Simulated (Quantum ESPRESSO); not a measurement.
# TiPd2 (I4/mmm) in Quantum ESPRESSO: equation of state

Aim: energy against volume of TiPd2 in PBEsol, for its equilibrium volume and stiffness.

All numbers are computed with Quantum ESPRESSO 7.5; they aren't measurements. Logs are shortened: lines on timing, memory, paths and dates and some standing lists are left out, and cuts for length are marked.

### Step 1. The structure

It takes space group I4/mmm (No. 139, tetragonal). The conventional cell has a = 3.275 Å, b = 3.275 Å, c = 8.776 Å, α = 90.00°, β = 90.00°, γ = 90.00°. Around Pd (site symmetry 4mm) lie 5 Ti at 2.69 to 3.01 Å and 5 Pd at 2.75 to 2.83 Å. Ti (site symmetry 4/mmm) is surrounded by 10 Pd at 2.69 to 3.01 Å.

The cell comes from a database or a generator and needn't be the stable form of this composition.

### Step 2. Single point, PBEsol, 14.75 Å³/atom

pw.in reads:

```
&CONTROL
  calculation = 'scf'
  prefix = 'pwscf'
  outdir = './tmp'
  pseudo_dir = './pseudo'
  tprnfor = .true.
  tstress = .true.
  disk_io = 'nowf'
/
&SYSTEM
  ibrav = 0
  nat = 3
  ntyp = 2
  ecutwfc = 45
  ecutrho = 360
  nbnd = 31
  occupations = 'smearing'
  smearing = 'fd'
  degauss = 0.00367493
/
&ELECTRONS
  conv_thr = 6d-10
  electron_maxstep = 120
  mixing_beta = 0.5
/
ATOMIC_SPECIES
Pd   106.4200 pd_pbesol_v1.4.uspp.F.UPF
Ti    47.8670 ti_pbesol_v1.4.uspp.F.UPF
CELL_PARAMETERS angstrom
  -1.6039723352    1.6039723352    4.2986520886
   1.6039723352   -1.6039723352    4.2986520886
   1.6039723352    1.6039723352   -4.2986520886
ATOMIC_POSITIONS crystal
Pd     0.3431350000    0.3431350000    0.0000000000
Pd     0.6568650000    0.6568650000    0.0000000000
Ti     0.0000000000    0.0000000000    0.0000000000
K_POINTS automatic
11 11 11 0 0 0
```

Potentials or basis: GBRV 1.5 PBEsol.

Launch:

```sh
> OMP_NUM_THREADS=1 mpirun -n 2 pw.x -nk 2 -in pw.in > pw.out
```

pw.out:

```text
This program is part of the open-source Quantum ESPRESSO suite
     for quantum simulation of materials; please cite
[... 6 lines left out ...]
     using ibrav=0 with symmetry is DISCOURAGED, use correct ibrav instead

     K-points division:     npool     =       2
     Subspace diagonalization in iterative solution of the eigenvalue problem:
     a serial algorithm will be used

     G-vector sticks info
     --------------------
     sticks:   dense  smooth     PW     G-vecs:    dense   smooth      PW
     Sum        1981    1001    333                34381    12159    2363

     Using Slab Decomposition

     bravais-lattice index     =            0
     lattice parameter (alat)  =       9.1849  a.u.
     unit-cell volume          =     298.5263 (a.u.)^3
     number of atoms/cell      =            3
     number of atomic types    =            2
     number of electrons       =        44.00
     number of Kohn-Sham states=           31
     kinetic-energy cutoff     =      45.0000  Ry
     charge density cutoff     =     360.0000  Ry
     scf convergence threshold =      6.0E-10
     mixing beta               =       0.5000
     number of iterations used =            8  plain     mixing
     Exchange-correlation= SLA  PW   PSX  PSC
                           (   1   4  10   8   0   0   0)

     celldm(1)=   9.184898  celldm(2)=   0.000000  celldm(3)=   0.000000
     celldm(4)=   0.000000  celldm(5)=   0.000000  celldm(6)=   0.000000

     crystal axes: (cart. coord. in units of alat)
               a(1) = (  -0.330006   0.330006   0.884416 )
               a(2) = (   0.330006  -0.330006   0.884416 )
               a(3) = (   0.330006   0.330006  -0.884416 )

     reciprocal axes: (cart. coord. in units 2 pi/alat)
               b(1) = ( -0.000000  1.515125  0.565345 )
               b(2) = (  1.515125 -0.000000  0.565345 )
               b(3) = (  1.515125  1.515125  0.000000 )

     PseudoPot. # 1 for Pd read from file:
     pd_pbesol_v1.4.uspp.F.UPF
     Pseudo is Ultrasoft + core correction, Zval = 16.0
     Generated by new atomic code, or converted to UPF format
     Using radial grid of  887 points,  6 beta functions with:
                l(1) =   0
                l(2) =   0
                l(3) =   1
                l(4) =   1
                l(5) =   2
                l(6) =   2
     Q(r) pseudized with  8 coefficients,  rinner =    1.130   1.130   1.130
                                                       1.130   1.130

     PseudoPot. # 2 for Ti read from file:
     ti_pbesol_v1.4.uspp.F.UPF
     Pseudo is Ultrasoft + core correction, Zval = 12.0
     Generated by new atomic code, or converted to UPF format
     Using radial grid of  851 points,  6 beta functions with:
                l(1) =   0
                l(2) =   0
                l(3) =   1
                l(4) =   1
                l(5) =   2
                l(6) =   2
     Q(r) pseudized with  6 coefficients,  rinner =    1.000   1.000   1.000
                                                       1.000   1.000

     atomic species   valence    mass     pseudopotential
     Pd               16.00   106.42000     Pd( 1.00)
     Ti               12.00    47.86700     Ti( 1.00)

     16 Sym. Ops., with inversion, found

   Cartesian axes

     site n.     atom                  positions (alat units)
         1        Pd     tau(   1) = (  -0.0000000  -0.0000000   0.6069485  )
         2        Pd     tau(   2) = (  -0.0000000  -0.0000000   1.1618845  )
         3        Ti     tau(   3) = (   0.0000000   0.0000000   0.0000000  )

     number of k points=   126  Fermi-Dirac smearing, width (Ry)=  0.0037

     Number of k-points >= 100: set verbosity='high' to print them.

     Dense  grid:    34381 G-vectors     FFT dimensions: (  60,  60,  60)

     Smooth grid:    12159 G-vectors     FFT dimensions: (  40,  40,  40)

     Check: negative core charge=   -0.000005

     Initial potential from superposition of free atoms

     starting charge      41.9999, renormalised to      44.0000

     negative rho (up, down):  1.555E-01 0.000E+00
     Starting wfcs are   34 randomized atomic wfcs

     Self-consistent Calculation

     iteration #  1     ecut=    45.00 Ry     beta= 0.50
     Davidson diagonalization with overlap
     ethr =  1.00E-02,  avg # of iterations =  3.7

     negative rho (up, down):  1.475E-01 0.000E+00

     total energy              =    -493.60721702 Ry
     estimated scf accuracy    <      37.75720163 Ry

     iteration #  2     ecut=    45.00 Ry     beta= 0.50
     Davidson diagonalization with overlap
     ethr =  1.00E-02,  avg # of iterations =  3.7

     negative rho (up, down):  1.539E-01 0.000E+00

     total energy              =    -511.95826605 Ry
     estimated scf accuracy    <      62.99829540 Ry

     iteration #  3     ecut=    45.00 Ry     beta= 0.50
     Davidson diagonalization with overlap
     ethr =  1.00E-02,  avg # of iterations =  3.5

     negative rho (up, down):  1.555E-01 0.000E+00

     total energy              =    -516.86328628 Ry
     estimated scf accuracy    <       8.26563511 Ry

     iteration #  4     ecut=    45.00 Ry     beta= 0.50
     Davidson diagonalization with overlap
     ethr =  1.00E-02,  avg # of iterations =  2.6

     negative rho (up, down):  1.554E-01 0.000E+00

     total energy              =    -517.38825188 Ry
     estimated scf accuracy    <       2.68596642 Ry

     iteration #  5     ecut=    45.00 Ry     beta= 0.50
     Davidson diagonalization with overlap
     ethr =  6.10E-03,  avg # of iterations =  1.3

     negative rho (up, down):  1.549E-01 0.000E+00

     total energy              =    -516.81967241 Ry
     estimated scf accuracy    <       3.10183425 Ry

     iteration #  6     ecut=    45.00 Ry     beta= 0.50
     Davidson diagonalization with overlap
     ethr =  6.10E-03,  avg # of iterations =  1.8

     negative rho (up, down):  1.551E-01 0.000E+00

     total energy              =    -516.26860388 Ry
     estimated scf accuracy    <       1.50393044 Ry

     iteration #  7     ecut=    45.00 Ry     beta= 0.50
     Davidson diagonalization with overlap
     ethr =  3.42E-03,  avg # of iterations =  2.2

     negative rho (up, down):  1.552E-01 0.000E+00

     total energy              =    -516.45736682 Ry
     estimated scf accuracy    <       0.46336411 Ry

     iteration #  8     ecut=    45.00 Ry     beta= 0.50
     Davidson diagonalization with overlap
     ethr =  1.05E-03,  avg # of iterations =  1.2

     negative rho (up, down):  1.556E-01 0.000E+00

     total energy              =    -516.56874930 Ry
     estimated scf accuracy    <       0.19756428 Ry

     iteration #  9     ecut=    45.00 Ry     beta= 0.50
     Davidson diagonalization with overlap
     ethr =  4.49E-04,  avg # of iterations =  1.2

     negative rho (up, down):  1.556E-01 0.000E+00

     total energy              =    -516.56483903 Ry
     estimated scf accuracy    <       0.05357105 Ry

     iteration # 10     ecut=    45.00 Ry     beta= 0.50
     Davidson diagonalization with overlap
     ethr =  1.22E-04,  avg # of iterations =  1.9

     negative rho (up, down):  1.556E-01 0.000E+00

     total energy              =    -516.56780220 Ry
     estimated scf accuracy    <       0.00286271 Ry

     iteration # 11     ecut=    45.00 Ry     beta= 0.50
     Davidson diagonalization with overlap
     ethr =  6.51E-06,  avg # of iterations =  5.3

     negative rho (up, down):  1.556E-01 0.000E+00

     total energy              =    -516.56768223 Ry
     estimated scf accuracy    <       0.00076235 Ry

     iteration # 12     ecut=    45.00 Ry     beta= 0.50
     Davidson diagonalization with overlap
     ethr =  1.73E-06,  avg # of iterations =  2.0

     negative rho (up, down):  1.556E-01 0.000E+00

     total energy              =    -516.56779264 Ry
     estimated scf accuracy    <       0.00004848 Ry

     iteration # 13     ecut=    45.00 Ry     beta= 0.50
     Davidson diagonalization with overlap
     ethr =  1.10E-07,  avg # of iterations =  1.1

     negative rho (up, down):  1.556E-01 0.000E+00

     total energy              =    -516.56779637 Ry
     estimated scf accuracy    <       0.00000080 Ry

     iteration # 14     ecut=    45.00 Ry     beta= 0.50
     Davidson diagonalization with overlap
     ethr =  1.82E-09,  avg # of iterations =  2.0

     negative rho (up, down):  1.556E-01 0.000E+00

     total energy              =    -516.56779638 Ry
     estimated scf accuracy    <       0.00000075 Ry

     iteration # 15     ecut=    45.00 Ry     beta= 0.50
     Davidson diagonalization with overlap
     ethr =  1.71E-09,  avg # of iterations =  1.7

     negative rho (up, down):  1.556E-01 0.000E+00

     total energy              =    -516.56779652 Ry
     estimated scf accuracy    <       0.00000084 Ry

     iteration # 16     ecut=    45.00 Ry     beta= 0.50
     Davidson diagonalization with overlap
     ethr =  1.71E-09,  avg # of iterations =  1.0

     negative rho (up, down):  1.556E-01 0.000E+00

     total energy              =    -516.56779660 Ry
     estimated scf accuracy    <          6.2E-10 Ry

     iteration # 17     ecut=    45.00 Ry     beta= 0.50
     Davidson diagonalization with overlap
     ethr =  1.40E-12,  avg # of iterations =  2.8

     negative rho (up, down):  1.556E-01 0.000E+00

     End of self-consistent calculation

     Number of k-points >= 100: set verbosity='high' to print the bands.

     the Fermi energy is    18.1335 ev

!    total energy              =    -516.56779660 Ry
     estimated scf accuracy    <          1.5E-10 Ry
     smearing contrib. (-TS)   =      -0.00135402 Ry
     internal energy E=F+TS    =    -516.56644258 Ry

     The total energy is F=E-TS. E is the sum of the following terms:
     one-electron contribution =    -125.52577326 Ry
     hartree contribution      =      94.83087920 Ry
     xc contribution           =     -80.24339577 Ry
     ewald contribution        =    -405.62815275 Ry

     convergence has been achieved in  17 iterations

     negative rho (up, down):  1.556E-01 0.000E+00

     Forces acting on atoms (cartesian axes, Ry/au):

     atom    1 type  1   force =     0.00000000    0.00000000   -0.00363861
     atom    2 type  1   force =     0.00000000    0.00000000    0.00363861
     atom    3 type  2   force =    -0.00000000   -0.00000000   -0.00000000

     Total force =     0.005146     Total SCF correction =     0.000015

     Computing stress (Cartesian axis) and pressure

     negative rho (up, down):  1.556E-01 0.000E+00
          total   stress  (Ry/bohr**3)                   (kbar)     P=       22.80
   0.00016056  -0.00000000  -0.00000000           23.62       -0.00       -0.00
  -0.00000000   0.00016056  -0.00000000           -0.00       23.62       -0.00
  -0.00000000  -0.00000000   0.00014392           -0.00       -0.00       21.17

=------------------------------------------------------------------------------=
   JOB DONE.
=------------------------------------------------------------------------------=
```

Wall time 64 s (2 MPI ranks of Intel Xeon 6975P-C (Granite Rapids), shared host); peak memory 0.32 GiB.

What came out:

```yaml
Free_energy: -7028.2629 eV
Pressure: 2.3 GPa
Largest_force: 0.094 eV/Å
Band_gap_on_the_k_mesh: none (metal or under the smearing width)
```

[end of part 1 of 2]
